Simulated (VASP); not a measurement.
# BaTe (Fm-3m) in VASP: a series of runs

The runs below take BaTe through equation of state, with PBE, PBEsol.

Everything below comes from runs of VASP 6.6.1. Logs are shortened: lines on timing, memory, paths and dates and some standing lists are left out, and cuts for length are marked.

## 1. The crystal as given

It takes space group Fm-3m (No. 225, cubic). Conventional cell: a = 6.820 Å, b = 6.820 Å, c = 6.820 Å, α = 90.00°, β = 90.00°, γ = 90.00°. Ba (site symmetry m-3m) has 6 Te at 3.41 Å as nearest neighbours. Te (site symmetry m-3m) is surrounded by 6 Ba at 3.41 Å.

## 2. Equation of state, PBE, 37.27 Å³/atom (volume scaled by 0.94)

Contents of INCAR:

```
SYSTEM = BaTe
ALGO = Normal
EDIFF = 1E-7
ENCUT = 520
GGA = PE
ISIF = 2
ISMEAR = -1
LASPH = .True.
LCHARG = .False.
LREAL = .False.
LWAVE = .False.
NBANDS = 15
NELM = 60
PREC = Accurate
SIGMA = 0.05
```

Contents of KPOINTS:

```
k-points
0
Gamma
  7 7 7
  0 0 0
```

Contents of POSCAR:

```
BaTe
1.0
    0.0000000000      3.3403886307      3.3403886307
    3.3403886307      0.0000000000      3.3403886307
    3.3403886307      3.3403886307      0.0000000000
Ba Te
1 1
Direct
    0.0000000000      0.0000000000      0.0000000000
    0.5000000000      0.5000000000      0.5000000000
```

Potentials or basis: VASP PAW PBE potentials, release 64 (Ba_sv, Te).

The run is started by

```
> cat potpaw_PBE.64/Ba_sv/POTCAR potpaw_PBE.64/Te/POTCAR > POTCAR
> mpirun -np 1 vasp_std > vasp.out
```

OUTCAR:

```text
SYSTEM = BaTe
   EDIFF = 1E-7
   ENCUT = 520
   GGA = PE
   ISIF = 2
   ISMEAR = -1
   LASPH = .True.
   LREAL = .False.
   NELM = 60
   PREC = Accurate

 ion  position               nearest neighbor table
   1  0.000  0.000  0.000-   2 3.34   2 3.34   2 3.34   2 3.34   2 3.34   2 3.34
   2  0.500  0.500  0.500-   1 3.34   1 3.34   1 3.34   1 3.34   1 3.34   1 3.34

  LATTYP: Found a face centered cubic cell.
 ALAT       =     6.6807772614

  Lattice vectors:

 A1 = (   0.0000000000,   3.3403886307,   3.3403886307)
 A2 = (   3.3403886307,   0.0000000000,   3.3403886307)
 A3 = (   3.3403886307,   3.3403886307,   0.0000000000)

Analysis of symmetry for initial positions (statically):
=====================================================================
 Subroutine PRICEL returns:
 Original cell was already a primitive cell.

 Routine SETGRP: Setting up the symmetry group for a
 face centered cubic supercell.

 Subroutine GETGRP returns: Found 48 space group operations
 (whereof 48 operations were pure point group operations)
 out of a pool of 48 trial point group operations.

The static configuration has the point symmetry O_h .

Analysis of symmetry for dynamics (positions and initial velocities):
=====================================================================
 Subroutine PRICEL returns:
 Original cell was already a primitive cell.

 Routine SETGRP: Setting up the symmetry group for a
 face centered cubic supercell.

 Subroutine GETGRP returns: Found 48 space group operations
 (whereof 48 operations were pure point group operations)
 out of a pool of 48 trial point group operations.

The dynamic configuration has the point symmetry O_h .

 Subroutine INISYM returns: Found 48 space group operations
 (whereof 48 operations are pure point group operations),
 and found     1 'primitive' translations

----------------------------------------------------------------------------------------

                                     Primitive cell

  volume of cell :      74.5454

  direct lattice vectors                    reciprocal lattice vectors
     0.000000000  3.340388631  3.340388631    -0.149683182  0.149683182  0.149683182
     3.340388631  0.000000000  3.340388631     0.149683182 -0.149683182  0.149683182
     3.340388631  3.340388631  0.000000000     0.149683182  0.149683182 -0.149683182

  length of vectors
     4.724022905  4.724022905  4.724022905     0.259258877  0.259258877  0.259258877

  position of ions in fractional coordinates (direct lattice)
     0.000000000  0.000000000  0.000000000
     0.500000000  0.500000000  0.500000000

  ion indices of the primitive-cell ions
   primitive index   ion index
                 1           1
                 2           2

----------------------------------------------------------------------------------------

 KPOINTS: k-points

Automatic generation of k-mesh.
 Grid dimensions read from file:
 generate k-points for:    7    7    7

 Generating k-lattice:

  Cartesian coordinates                     Fractional coordinates (reciprocal lattice)
    -0.021383312  0.021383312  0.021383312     0.142857143  0.000000000  0.000000000
     0.021383312 -0.021383312  0.021383312     0.000000000  0.142857143  0.000000000
     0.021383312  0.021383312 -0.021383312     0.000000000  0.000000000  0.142857143

  Length of vectors
     0.037036982  0.037036982  0.037036982

  Shift w.r.t. Gamma in fractional coordinates (k-lattice)
     0.000000000  0.000000000  0.000000000

 Subroutine IBZKPT returns following result:
 ===========================================

 Found     20 irreducible k-points:

 Following reciprocal coordinates:
            Coordinates               Weight
  0.000000  0.000000  0.000000      1.000000
  0.142857  0.000000  0.000000      8.000000
  0.285714  0.000000  0.000000      8.000000
  0.428571  0.000000  0.000000      8.000000
  0.142857  0.142857  0.000000      6.000000
  0.285714  0.142857  0.000000     24.000000
[... 12 lines left out ...]
 -0.428571  0.428571  0.142857     24.000000
 -0.285714  0.428571  0.142857     24.000000
   k-points           NKPTS =     20   k-points in BZ     NKDIM =     20   number of bands    NBANDS=     15
   number of dos      NEDOS =    301   number of ions     NIONS =      2
   total plane-waves  NPLWV =  46656
   dimension x,y,z NGX =    36 NGY =   36 NGZ =   36
   dimension x,y,z NGXF=    72 NGYF=   72 NGZF=   72
   ions per type =               1   1
   NGX,Y,Z   is equivalent  to a cutoff of  12.67, 12.67, 12.67 a.u.
   NGXF,Y,Z  is equivalent  to a cutoff of  25.34, 25.34, 25.34 a.u.
 SYSTEM =  BaTe
   PREC   = accura    normal or accurate (medium, high low for compatibility)
   ISTART =      0    job   : 0-new  1-cont  2-samecut
   ICHARG =      2    charge: 1-file 2-atom 10-const
   ISPIN  =      1    spin polarized calculation?
   LNONCOLLINEAR =      F non collinear calculations
   LSORBIT =      F    spin-orbit coupling
   LASPH  =      T    aspherical Exc in radial PAW
   ENCUT  =  520.0 eV  38.22 Ry    6.18 a.u.   8.78  8.78  8.78*2*pi/ulx,y,z
   NELM   =     60;   NELMIN=  2; NELMDL= -5     # of ELM steps
   EDIFF  = 0.1E-06   stopping-criterion for ELM
   LREAL  =      F    real-space projection
   EDIFFG = 0.1E-05   stopping-criterion for IOM
   NSW    =      0    number of steps for IOM
   IBRION =     -1    ionic relax: 0-MD 1-quasi-New 2-CG
   NFREE  =      0    steps in history (QN), initial steepest desc. (CG)
   ISIF   =      2    stress and relaxation
   ISYM   =      2    0-nonsym 1-usesym 2-fastsym
   POTIM  = 0.5000    time-step for ionic-motion
   TEBEG  =    0.0;   TEEND  =   0.0 temperature during run
   PSTRESS=    0.0 pullay stress
   NELECT =      16.0000    total number of electrons
   NUPDOWN=      -1.0000    fix difference up-down
   EMIN   =  10.00;   EMAX   =-10.00  energy-range for DOS
   EFERMI =   0.00;   METHOD = LEGACY
   ISMEAR =    -1;   SIGMA  =   0.05  broadening in eV -4-tet -1-fermi 0-gaus
   EFERMI_NEDOS =   21; number of points for ismear=-14 and -15
   IALGO  =     38    algorithm
   IMIX   =      4    mixing-type and parameters
     AMIX     =   0.40;   BMIX     =  1.00
     AMIX_MAG =   1.60;   BMIX_MAG =  1.00
  volume/ion in A,a.u.               =      37.27       251.53
  Fermi-wavevector in a.u.,A,eV,Ry     =   0.980184  1.852280 13.071956  0.960762
  Thomas-Fermi vector in A             =   2.111095
   LORBIT       =      0    0 simple, 1 ext, 2 COOP (PROOUT), +10 PAW based schemes
   GGA     = PE    functional components
   LHFCALC =     F    Hartree Fock is set to
   AEXX    =    0.0000 exact exchange contribution
   IVDW    =     0    specifies the selected vdW correction
   LEPSILON=     F    determine dielectric tensor
   LRPA    =     F    only Hartree local field effects (RPA)
 non-spin polarized calculation
  energy-cutoff  :      520.00
  volume of cell :       74.55
 maximum number of plane-waves:      2017
   NGX = 17   NGY = 17   NGZ = 17

 number of electron      16.0000000 magnetization

 Free energy of the ion-electron system (eV)
  ---------------------------------------------------
  ext. energy  EPLUGINS =         0.00000000
  ---------------------------------------------------
  free energy    TOTEN  =        -8.34118479 eV

  energy without entropy =       -8.34118459  energy(sigma->0) =       -8.34118469

 E-fermi :   3.8312     XC(G=0):  -8.8231

 val. band max:        3.2437207870   @ k =   0.0000   0.0000   0.0000
 cond. band min:       4.4490507312   @ k =   0.4286   0.4286   0.0000
 fundamental gap:      1.2053299442
 Fermi energy:         3.8311785189

 k-point     1 :       0.0000    0.0000    0.0000
  band No.  band energies     occupation
      1     -23.4564      2.00000
      2      -8.6452      2.00000
      3      -8.6452      2.00000
      4      -8.6452      2.00000
      5      -6.6444      2.00000
      6       3.2437      1.99998
      7       3.2437      1.99998
      8       3.2437      1.99998
      9       6.0338      0.00000
     10       6.0338      0.00000
     11       6.0338      0.00000
     12       6.7403      0.00000
     13       6.8131      0.00000
     14       6.8131      0.00000
     15      10.1943      0.00000

 k-point     2 :       0.1429    0.0000    0.0000
  band No.  band energies     occupation
      1     -23.4510      2.00000
      2      -8.8449      2.00000
      3      -8.6480      2.00000
      4      -8.6480      2.00000
      5      -6.3723      2.00000
      6       2.4973      2.00000
      7       2.8439      2.00000
      8       2.8439      2.00000
      9       6.1309      0.00000
     10       6.3302      0.00000
     11       6.3302      0.00000
     12       7.5357      0.00000
     13       7.5357      0.00000
     14       7.6292      0.00000
     15      10.9458      0.00000

 k-point     3 :       0.2857    0.0000    0.0000
  band No.  band energies     occupation
      1     -23.4388      2.00000
      2      -9.1867      2.00000
      3      -8.6542      2.00000
      4      -8.6542      2.00000
      5      -5.8518      2.00000
      6       1.3787      2.00000
      7       2.2169      2.00000
      8       2.2169      2.00000
      9       6.4629      0.00000
     10       7.1055      0.00000
     11       7.1055      0.00000
     12       9.0874      0.00000
     13       9.1572      0.00000
     14       9.1572      0.00000
     15      12.0749      0.00000
[... 271 lines left out ...]
 k-point    19 :      -0.4286    0.4286    0.1429
  band No.  band energies     occupation
      1     -23.4197      2.00000
      2      -9.0481      2.00000
      3      -8.8271      2.00000
      4      -8.8252      2.00000
      5      -6.1061      2.00000
      6       1.8325      2.00000
      7       2.2018      2.00000
      8       2.4935      2.00000
      9       5.4163      0.00000
     10       8.2325      0.00000
     11       8.3293      0.00000
     12       9.3621      0.00000
     13       9.5095      0.00000
     14       9.9558      0.00000
     15      11.8433      0.00000

 k-point    20 :      -0.2857    0.4286    0.1429
  band No.  band energies     occupation
      1     -23.4188      2.00000
      2      -9.0459      2.00000
      3      -8.9205      2.00000
      4      -8.7956      2.00000
      5      -5.9708      2.00000
      6       1.6026      2.00000
      7       2.1821      2.00000
      8       2.2142      2.00000
      9       6.3516      0.00000
     10       7.3170      0.00000
     11       8.7001      0.00000
     12       9.0995      0.00000
     13       9.2535      0.00000
     14      11.5014      0.00000
     15      12.0748      0.00000

------------------------ aborting loop because EDIFF is reached ----------------------------------------

  FORCE on cell =-STRESS in cart. coord.  units (eV):
  Direction    XX          YY          ZZ          XY          YZ          ZX
  --------------------------------------------------------------------------------------
  -------------------------------------------------------------------------------------
  Total        3.4667476      3.4667476      3.4667476     -0.0000000     -0.0000000     -0.0000000
  in kB       74.5095303     74.5095303     74.5095303     -0.0000000     -0.0000000     -0.0000000
  external PRESSURE =      74.5095303 kB  Pullay stress =       0.0000000 kB

 VOLUME and BASIS-vectors are now :
 -----------------------------------------------------------------------------
  energy-cutoff  :      520.00
  volume of cell :       74.55
      direct lattice vectors                 reciprocal lattice vectors
     0.000000000  3.340388631  3.340388631    -0.149683182  0.149683182  0.149683182
     3.340388631  0.000000000  3.340388631     0.149683182 -0.149683182  0.149683182
     3.340388631  3.340388631  0.000000000     0.149683182  0.149683182 -0.149683182

 POSITION                                       TOTAL-FORCE (eV/Angst)
 -----------------------------------------------------------------------------------
      0.00000      0.00000      0.00000        -0.000000      0.000000      0.000000
      3.34039      3.34039      3.34039         0.000000     -0.000000     -0.000000
 -----------------------------------------------------------------------------------
    total drift:                                0.000000      0.000000      0.000000

  FREE ENERGIE OF THE ION-ELECTRON SYSTEM (eV)
  ---------------------------------------------------
  free  energy   TOTEN  =        -8.3411847900 eV

  energy  without entropy=       -8.3411845911  energy(sigma->0) =       -8.34118469
```

It took 19 s on 1 thread of Intel Xeon Platinum 8488C (Sapphire Rapids), shared host; peak memory 0.21 GiB.

Results:

```
Free energy            : -8.3412 eV
Pressure               : 7.5 GPa
Band gap on the k mesh : 1.21 eV, indirect (least direct gap 1.58 eV)
```

Caveat: spin-orbit coupling is left out, which moves the levels of the heavy elements; an odd mesh through Γ misses points on the zone boundary, where band edges often lie.

## 3. Equation of state, PBE, 38.07 Å³/atom (volume scaled by 0.96)

Contents of INCAR:

```
ALGO = Normal
EDIFF = 1E-7
ENCUT = 520
GGA = PE
ISIF = 2
ISMEAR = -1
LASPH = True
LCHARG = False
LREAL = False
LWAVE = False
NBANDS = 15
NELM = 100
PREC = Accurate
SIGMA = 0.05
```

Contents of KPOINTS:

```
k-points
0
Gamma
  7 7 7
```

Contents of POSCAR:

```
BaTe
1.0
    0.0000000000      3.3639132694      3.3639132694
    3.3639132694      0.0000000000      3.3639132694
    3.3639132694      3.3639132694      0.0000000000
Ba Te
1 1
Direct
    0.0000000000      0.0000000000      0.0000000000
    0.5000000000      0.5000000000      0.5000000000
```

Potentials or basis: VASP PAW PBE potentials, release 64 (Ba_sv, Te).

The run is started by

```
> cat potpaw_PBE.64/Ba_sv/POTCAR potpaw_PBE.64/Te/POTCAR > POTCAR
> mpirun -np 1 vasp_std > vasp.out
```

It took 27 s on 1 thread of Intel Xeon Platinum 8488C (Sapphire Rapids), shared host; peak memory 0.21 GiB.

It converged, with:

```yaml
Free_energy: -8.4091 eV
Pressure: 6.3 GPa
Band_gap_on_the_k_mesh: 1.27 eV, indirect (least direct gap 1.65 eV)
```

Caveat: spin-orbit coupling is left out, which moves the levels of the heavy elements; an odd mesh through Γ misses points on the zone boundary, where band edges often lie.

## 4. Equation of state, PBE, 38.86 Å³/atom (volume scaled by 0.98)

Contents of INCAR:

```
SYSTEM = BaTe
ALGO     = Normal         ! electronic algorithm
EDIFF    = 1E-7           ! SCF threshold, eV
ENCUT    = 520            ! plane-wave cutoff, eV
GGA      = PE             ! functional
ISIF     = 2              ! what is computed and relaxed
ISMEAR   = -1             ! smearing method
LASPH    = .TRUE.         ! aspherical terms in the spheres
LCHARG   = .FALSE.        ! write CHGCAR
LREAL    = .FALSE.        ! projectors in reciprocal space
LWAVE    = .FALSE.        ! write WAVECAR
NBANDS   = 15             ! bands
NELM     = 60             ! most SCF steps
PREC     = Accurate       ! precision mode
SIGMA    = 0.05           ! smearing width, eV
```

Contents of KPOINTS:

```
k-points
0
G
  7 7 7
  0 0 0
```

Contents of POSCAR:

```
BaTe
1.0
    0.0000000000      3.3871134044      3.3871134044
    3.3871134044      0.0000000000      3.3871134044
    3.3871134044      3.3871134044      0.0000000000
Ba Te
1 1
Direct
    0.0000000000      0.0000000000      0.0000000000
    0.5000000000      0.5000000000      0.5000000000
```

The run is started by

```
> cat potpaw_PBE.64/Ba_sv/POTCAR potpaw_PBE.64/Te/POTCAR > POTCAR
> mpirun -np 1 vasp_std > vasp.out
```

Wall time 27 s (1 thread of Intel Xeon Platinum 8488C (Sapphire Rapids), shared host); peak memory 0.21 GiB.

It converged, with:

- Free energy: -8.4659 eV
- Pressure: 5.2 GPa
- Band gap on the k mesh: 1.33 eV, indirect (least direct gap 1.71 eV)

Caveat: spin-orbit coupling is left out, which moves the levels of the heavy elements; an odd mesh through Γ misses points on the zone boundary, where band edges often lie.

## 5. Equation of state, PBE, 40.44 Å³/atom (volume scaled by 1.02)

Contents of INCAR:

```
SYSTEM = BaTe
PREC = Accurate
ENCUT = 520
EDIFF = 1E-7
ISMEAR = -1
SIGMA = 0.05
LREAL = .FALSE.
LASPH = .TRUE.
NELM = 60
ALGO = Normal
ISIF = 2
LWAVE = .FALSE.
LCHARG = .FALSE.
GGA = PE
NBANDS = 15
```

Contents of KPOINTS:

```
regular mesh
0
G
  7 7 7
  0 0 0
```

Contents of POSCAR:

```
BaTe
1.0
    0.0000000000      3.4325834396      3.4325834396
    3.4325834396      0.0000000000      3.4325834396
    3.4325834396      3.4325834396      0.0000000000
Ba Te
1 1
Direct
    0.0000000000      0.0000000000      0.0000000000
    0.5000000000      0.5000000000      0.5000000000
```

The run is started by

```
> cat potpaw_PBE.64/Ba_sv/POTCAR potpaw_PBE.64/Te/POTCAR > POTCAR
> mpirun -np 1 vasp_std > vasp.out
```

It took 28 s on 1 thread of Intel Xeon Platinum 8488C (Sapphire Rapids), shared host; peak memory 0.21 GiB.

The run converged. Its results:

```
Free energy            : -8.5503 eV
Pressure               : 3.4 GPa
Band gap on the k mesh : 1.43 eV, indirect (least direct gap 1.81 eV)
```

Caveat: spin-orbit coupling is left out, which moves the levels of the heavy elements; an odd mesh through Γ misses points on the zone boundary, where band edges often lie.

## 6. Equation of state, PBE, 41.24 Å³/atom (volume scaled by 1.04)

Contents of INCAR:

```
ALGO = Normal
EDIFF = 1E-7
ENCUT = 520
GGA = PE
ISIF = 2
ISMEAR = -1
LASPH = True
LCHARG = False
LREAL = False
LWAVE = False
NBANDS = 15
NELM = 100
PREC = Accurate
SIGMA = 0.05
```

Contents of KPOINTS:

```
k-points
0
Gamma
  7 7 7
```

Contents of POSCAR:

```
BaTe
1.0
    0.0000000000      3.4548735670      3.4548735670
    3.4548735670      0.0000000000      3.4548735670
    3.4548735670      3.4548735670      0.0000000000
Ba Te
1 1
Direct
    0.0000000000      0.0000000000      0.0000000000
    0.5000000000      0.5000000000      0.5000000000
```

Potentials or basis: VASP PAW PBE potentials, release 64 (Ba_sv, Te).

The run is started by

```
> cat potpaw_PBE.64/Ba_sv/POTCAR potpaw_PBE.64/Te/POTCAR > POTCAR
> mpirun -np 1 vasp_std > vasp.out
```

Run time: 26 s. Hardware: 1 thread of Intel Xeon Platinum 8488C (Sapphire Rapids), shared host; peak memory 0.21 GiB.

The run converged. Its results:

- Free energy: -8.5798 eV
- Pressure: 2.6 GPa
- Band gap on the k mesh: 1.48 eV, indirect (least direct gap 1.86 eV)

Caveat: spin-orbit coupling is left out, which moves the levels of the heavy elements; an odd mesh through Γ misses points on the zone boundary, where band edges often lie.

## 7. Equation of state, PBE, 42.03 Å³/atom (volume scaled by 1.06)

Contents of INCAR:

```
SYSTEM = BaTe
PREC = Accurate ; ENCUT = 520
EDIFF = 1E-7 ; ISMEAR = -1
SIGMA = 0.05 ; LREAL = .FALSE.
LASPH = .TRUE. ; NELM = 80
ALGO = Normal ; ISIF = 2
LWAVE = .FALSE. ; LCHARG = .FALSE.
GGA = PE ; NBANDS = 15
```

Contents of KPOINTS:

```
Automatic mesh
0
G
  7 7 7
  0 0 0
```

Contents of POSCAR:

```
BaTe
1.0
    0.0000000000      3.4768797245      3.4768797245
    3.4768797245      0.0000000000      3.4768797245
    3.4768797245      3.4768797245      0.0000000000
Ba Te
1 1
Direct
    0.0000000000      0.0000000000      0.0000000000
    0.5000000000      0.5000000000      0.5000000000
```

The run is started by

```
> cat potpaw_PBE.64/Ba_sv/POTCAR potpaw_PBE.64/Te/POTCAR > POTCAR
> mpirun -np 1 vasp_std > vasp.out
```

Wall time 32 s (1 thread of Intel Xeon Platinum 8488C (Sapphire Rapids), shared host); peak memory 0.24 GiB.

The run converged. Its results:

- Free energy: -8.6017 eV
- Pressure: 1.9 GPa
- Band gap on the k mesh: 1.52 eV, indirect (least direct gap 1.91 eV)

Caveat: spin-orbit coupling is left out, which moves the levels of the heavy elements; an odd mesh through Γ misses points on the zone boundary, where band edges often lie.

## 8. Equation of state, PBE

This step only gathers the single runs of the series.

What came out:

```yaml
Equilibrium_volume: "44.53 Å³/atom (rough: see the caveat)"
Bulk_modulus: 28 GPa (rough)
```

Energy against volume, from the lowest point:
| volume (Å³/atom) | energy (meV/atom) |
| --- | --- |
| 37.273 | 130.27 |
| 38.066 | 96.33 |
| 38.859 | 67.92 |
| 39.652 | 44.54 |
| 40.445 | 25.70 |
| 41.238 | 10.98 |
| 42.031 | 0.00 |

Caveat: the minimum lies near or beyond the end of the volumes run. The run has no spin-orbit coupling, so splittings on Ba, Te are missing.

(Continued in part 2 of 2.)
